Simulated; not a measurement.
## A run on NbP$_{2}$ that went wrong

Intended: NbP$_{2}$, PBE, plane waves and PAW. The input:

```yaml
crystal:
  lattice:
    - [4.4440017392, -1.6518649596, 0.0]
    - [4.4440017392, 1.6518649596, 0.0]
    - [-3.6822424675, 0.0, 6.6228937678]
  atoms:
    - { symbol: Nb, position: [0.84014981, 0.84014981, 0.79883344] }
    - { symbol: Nb, position: [0.15985019, 0.15985019, 0.20116656] }
    - { symbol: P, position: [0.59729157, 0.59729157, 0.90151873] }
    - { symbol: P, position: [0.40270843, 0.40270843, 0.09848127] }
    - { symbol: P, position: [0.13267672, 0.13267672, 0.52639047] }
    - { symbol: P, position: [0.86732328, 0.86732328, 0.47360953] }
basis:
  ecutwfc: 420
kpoints:
  mp_grid: { grid: [12, 12, 6] }
hamiltonian:
  xc: pbe
scf:
  occupations: { method: gaussian, width: 0.1 }
output:
  forces: true
  stress: true
  eigenvalues: true
magnetization:
  spin_orbit: true
```

Command:

```bash
dft run input.yaml --threads 1 --pin off --max-ram 2560MiB --backend cpu --events-out ev --progress --plain --runs-dir out
```

The program printed:

```text
Error: inconsistent input (magnetization.spin_orbit, magnetization.noncollinear): true requires noncollinear: true — spin–orbit coupling acts on 2-spinor wavefunctions; set both flags
```

**Question.** What is the cause?
A. Spin-orbit coupling without non-collinear spin
B. A functional's name that the program doesn't know
C. An atom left out of the cell, with fixed occupations
D. Fixed occupations on a metal
E. A Hubbard U on a species that isn't in the cell

**Answer.** A. The coupling acts on two-component spinors. The cure is the spin-orbit key removed, as no coupling was intended (to keep it, non-collinear spin must be switched on).

Fix:

```diff
-magnetization:
-  spin_orbit: true
```

The mended run converges, with a pressure of -0.72 GPa, a largest force of 0.225 eV/Å, no gap.

The mended run took 14 s on 1 thread of AMD EPYC 9R45 (Zen 5), on a shared host, peak memory 0.74 GiB.